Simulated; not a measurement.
## Structure relaxation of Si3Os2

Computed with an electronic-structure code, DFT PBE, scalar-relativistic, plane waves, PAW.

The start is a database structure of Si3Os2, space group Pbcn (No. 60).

The final relaxation ran on this input, with the default PAW datasets:

```yaml
crystal:
  lattice:
    - [11.1951356, 0.0, 0.0]
    - [0.0, 8.96562575, 0.0]
    - [0.0, 0.0, 5.59784075]
  atoms:
    - { symbol: Si, position: [0.36877009, 0.10491919, 0.60304926] }
    - { symbol: Si, position: [0.13122991, 0.39508081, 0.10304926] }
    - { symbol: Si, position: [0.63122991, 0.10491919, 0.89695074] }
    - { symbol: Si, position: [0.86877009, 0.39508081, 0.39695074] }
    - { symbol: Si, position: [0.63122991, 0.89508081, 0.39695074] }
    - { symbol: Si, position: [0.86877009, 0.60491919, 0.89695074] }
    - { symbol: Si, position: [0.36877009, 0.89508081, 0.10304926] }
    - { symbol: Si, position: [0.13122991, 0.60491919, 0.60304926] }
    - { symbol: Si, position: [0.18094973, 0.06325765, 0.91064973] }
    - { symbol: Si, position: [0.31905027, 0.43674235, 0.41064973] }
    - { symbol: Si, position: [0.81905027, 0.06325765, 0.58935027] }
    - { symbol: Si, position: [0.68094973, 0.43674235, 0.08935027] }
    - { symbol: Si, position: [0.81905027, 0.93674235, 0.08935027] }
    - { symbol: Si, position: [0.68094973, 0.56325765, 0.58935027] }
    - { symbol: Si, position: [0.18094973, 0.93674235, 0.41064973] }
    - { symbol: Si, position: [0.31905027, 0.56325765, 0.91064973] }
    - { symbol: Si, position: [0.42548721, 0.70431836, 0.55815835] }
    - { symbol: Si, position: [0.07451279, 0.79568164, 0.05815835] }
    - { symbol: Si, position: [0.57451279, 0.70431836, 0.94184165] }
    - { symbol: Si, position: [0.92548721, 0.79568164, 0.44184165] }
    - { symbol: Si, position: [0.57451279, 0.29568164, 0.44184165] }
    - { symbol: Si, position: [0.92548721, 0.20431836, 0.94184165] }
    - { symbol: Si, position: [0.42548721, 0.29568164, 0.05815835] }
    - { symbol: Si, position: [0.07451279, 0.20431836, 0.55815835] }
    - { symbol: Os, position: [0.5, 0.92299654, 0.75] }
    - { symbol: Os, position: [0.0, 0.57700346, 0.25] }
    - { symbol: Os, position: [0.5, 0.07700346, 0.25] }
    - { symbol: Os, position: [0.0, 0.42299654, 0.75] }
    - { symbol: Os, position: [0.5, 0.46291332, 0.75] }
    - { symbol: Os, position: [0.0, 0.03708668, 0.25] }
    - { symbol: Os, position: [0.5, 0.53708668, 0.25] }
    - { symbol: Os, position: [0.0, 0.96291332, 0.75] }
    - { symbol: Os, position: [0.25524074, 0.31277051, 0.76257629] }
    - { symbol: Os, position: [0.24475926, 0.18722949, 0.26257629] }
    - { symbol: Os, position: [0.74475926, 0.31277051, 0.73742371] }
    - { symbol: Os, position: [0.75524074, 0.18722949, 0.23742371] }
    - { symbol: Os, position: [0.74475926, 0.68722949, 0.23742371] }
    - { symbol: Os, position: [0.75524074, 0.81277051, 0.73742371] }
    - { symbol: Os, position: [0.25524074, 0.68722949, 0.26257629] }
    - { symbol: Os, position: [0.24475926, 0.81277051, 0.76257629] }
basis:
  ecutwfc: 420
kpoints:
  mp_grid: { grid: [4, 4, 6] }
hamiltonian:
  xc: pbe
scf:
  occupations: { method: gaussian, width: 0.02 }
output:
  forces: true
  stress: true
  eigenvalues: true
relax:
  adjacent_minimum: "off"
  f_tol: 0.01
  max_steps: 80
  cell: { stress_tol: 0.05 }
```

Launched as:

```bash
dft run input.yaml --threads 4 --pin off --max-ram 10240MiB --backend cpu --events-out ev --progress --plain --runs-dir out
```

The run took 5.1 min on 4 threads of Intel(R) Xeon(R) 6975P-C (Granite Rapids) (shared host), peak memory 4.6 GiB.

The program printed at the end:

```
--- Forces (eV/Å), atoms counted from 1 ---
  atom   1  Si     0.00270326    -0.00110689     0.00041558
  atom   2  Si    -0.00270326     0.00110689     0.00041558
  atom   3  Si    -0.00270326    -0.00110689    -0.00041558
  atom   4  Si     0.00270326     0.00110689    -0.00041558
  atom   5  Si    -0.00270326     0.00110689    -0.00041558
  atom   6  Si     0.00270326    -0.00110689    -0.00041558
  atom   7  Si     0.00270326     0.00110689     0.00041558
  atom   8  Si    -0.00270326    -0.00110689     0.00041558
  atom   9  Si     0.00028818     0.00337575     0.00000121
  atom  10  Si    -0.00028818    -0.00337575     0.00000121
  atom  11  Si    -0.00028818     0.00337575    -0.00000121
  atom  12  Si     0.00028818    -0.00337575    -0.00000121
  atom  13  Si    -0.00028818    -0.00337575    -0.00000121
  atom  14  Si     0.00028818     0.00337575    -0.00000121
  atom  15  Si     0.00028818    -0.00337575     0.00000121
  atom  16  Si    -0.00028818     0.00337575     0.00000121
  atom  17  Si     0.00184684     0.00054927     0.00021572
  atom  18  Si    -0.00184684    -0.00054927     0.00021572
  atom  19  Si    -0.00184684     0.00054927    -0.00021572
  atom  20  Si     0.00184684    -0.00054927    -0.00021572
  atom  21  Si    -0.00184684    -0.00054927    -0.00021572
  atom  22  Si     0.00184684     0.00054927    -0.00021572
  atom  23  Si     0.00184684    -0.00054927     0.00021572
  atom  24  Si    -0.00184684     0.00054927     0.00021572
  atom  25  Os     0.00000000     0.00024984     0.00000000
  atom  26  Os     0.00000000    -0.00024984     0.00000000
  atom  27  Os     0.00000000    -0.00024984     0.00000000
  atom  28  Os     0.00000000     0.00024984     0.00000000
  atom  29  Os     0.00000000     0.00274134     0.00000000
  atom  30  Os     0.00000000    -0.00274134     0.00000000
  atom  31  Os     0.00000000    -0.00274134     0.00000000
  atom  32  Os     0.00000000     0.00274134     0.00000000
  atom  33  Os    -0.00256487    -0.00036501     0.00044649
  atom  34  Os     0.00256487     0.00036501     0.00044649
  atom  35  Os     0.00256487    -0.00036501    -0.00044649
  atom  36  Os    -0.00256487     0.00036501    -0.00044649
  atom  37  Os     0.00256487     0.00036501    -0.00044649
  atom  38  Os    -0.00256487    -0.00036501    -0.00044649
  atom  39  Os    -0.00256487     0.00036501     0.00044649
  atom  40  Os     0.00256487    -0.00036501     0.00044649
  max |Σ_I F_I| component: 2.33e-18 eV/Å
--- Stress (GPa, compression-positive) ---
        0.004256       0.000000       0.000000
        0.000000      -0.007524       0.000000
        0.000000       0.000000      -0.011863
  P = ⅓ Tr σ = -0.0050 GPa (-0.050 kbar)
--- Relaxed structure (5 steps of the walk, 5 accepted, 1 SCFs on fresh bases) ---
  F+E_penalty+E_count = -197429.60293981 eV   max|allowed force component| = 3.376e-3 eV/Å   (the final SCF, on the basis selected at the relaxed cell)
  cell:  # Å, volume = 569.9053 Å³
    - [11.233860, 0.000000, 0.000000]
    - [0.000000, 9.024397, 0.000000]
    - [0.000000, 0.000000, 5.621543]
  atoms:
    - { symbol: Si, position: [0.369743, 0.107206, 0.604332] }
    - { symbol: Si, position: [0.130257, 0.392794, 0.104332] }
    - { symbol: Si, position: [0.630257, 0.107206, 0.895668] }
    - { symbol: Si, position: [0.869743, 0.392794, 0.395668] }
    - { symbol: Si, position: [0.630257, 0.892794, 0.395668] }
    - { symbol: Si, position: [0.869743, 0.607206, 0.895668] }
    - { symbol: Si, position: [0.369743, 0.892794, 0.104332] }
    - { symbol: Si, position: [0.130257, 0.607206, 0.604332] }
    - { symbol: Si, position: [0.181460, 0.063372, 0.909563] }
    - { symbol: Si, position: [0.318540, 0.436628, 0.409563] }
    - { symbol: Si, position: [0.818540, 0.063372, 0.590437] }
    - { symbol: Si, position: [0.681460, 0.436628, 0.090437] }
    - { symbol: Si, position: [0.818540, 0.936628, 0.090437] }
    - { symbol: Si, position: [0.681460, 0.563372, 0.590437] }
    - { symbol: Si, position: [0.181460, 0.936628, 0.409563] }
    - { symbol: Si, position: [0.318540, 0.563372, 0.909563] }
    - { symbol: Si, position: [0.426214, 0.705494, 0.556327] }
    - { symbol: Si, position: [0.073786, 0.794506, 0.056327] }
    - { symbol: Si, position: [0.573786, 0.705494, 0.943673] }
    - { symbol: Si, position: [0.926214, 0.794506, 0.443673] }
    - { symbol: Si, position: [0.573786, 0.294506, 0.443673] }
    - { symbol: Si, position: [0.926214, 0.205494, 0.943673] }
    - { symbol: Si, position: [0.426214, 0.294506, 0.056327] }
    - { symbol: Si, position: [0.073786, 0.205494, 0.556327] }
    - { symbol: Os, position: [0.5, 0.924015, 0.750000] }
    - { symbol: Os, position: [0.000000, 0.575985, 0.25] }
    - { symbol: Os, position: [0.5, 0.075985, 0.25] }
    - { symbol: Os, position: [0.000000, 0.424015, 0.750000] }
    - { symbol: Os, position: [0.5, 0.462088, 0.750000] }
    - { symbol: Os, position: [0.000000, 0.037912, 0.25] }
    - { symbol: Os, position: [0.5, 0.537912, 0.25] }
    - { symbol: Os, position: [0.000000, 0.962088, 0.750000] }
    - { symbol: Os, position: [0.254848, 0.313200, 0.762527] }
    - { symbol: Os, position: [0.245152, 0.186800, 0.262527] }
    - { symbol: Os, position: [0.745152, 0.313200, 0.737473] }
    - { symbol: Os, position: [0.754848, 0.186800, 0.237473] }
    - { symbol: Os, position: [0.745152, 0.686800, 0.237473] }
    - { symbol: Os, position: [0.754848, 0.813200, 0.737473] }
    - { symbol: Os, position: [0.254848, 0.686800, 0.262527] }
    - { symbol: Os, position: [0.245152, 0.813200, 0.762527] }
```

Total energies depend on the potentials used, so only differences within one code and one set of settings carry meaning.

The result has space group Pbcn (No. 60). Si on Wyckoff site d (8 atoms of the primitive cell) has 4 Os at 2.35–2.49 Å (next Si at 2.75 Å); Si on Wyckoff site d (8 atoms of the primitive cell) has 4 Os at 2.39–2.54 Å and 1 Si at 2.66 Å (next Si at 2.75 Å); around Si on Wyckoff site d (8 atoms of the primitive cell) lie 5 Os at 2.40–2.59 Å and 6 Si at 2.66–3.15 Å (next Si at 3.45 Å); Os on Wyckoff site c (4 atoms of the primitive cell) is coordinated by 6 Si at 2.35–2.49 Å.

Against the elements it lies at -0.436 eV/atom. The zero of energy is the elements' standard structures at the same level; no fitted shifts are applied.

Spin–orbit coupling is left out.

Symmetry constrained the relaxation, so the result can be a saddle point.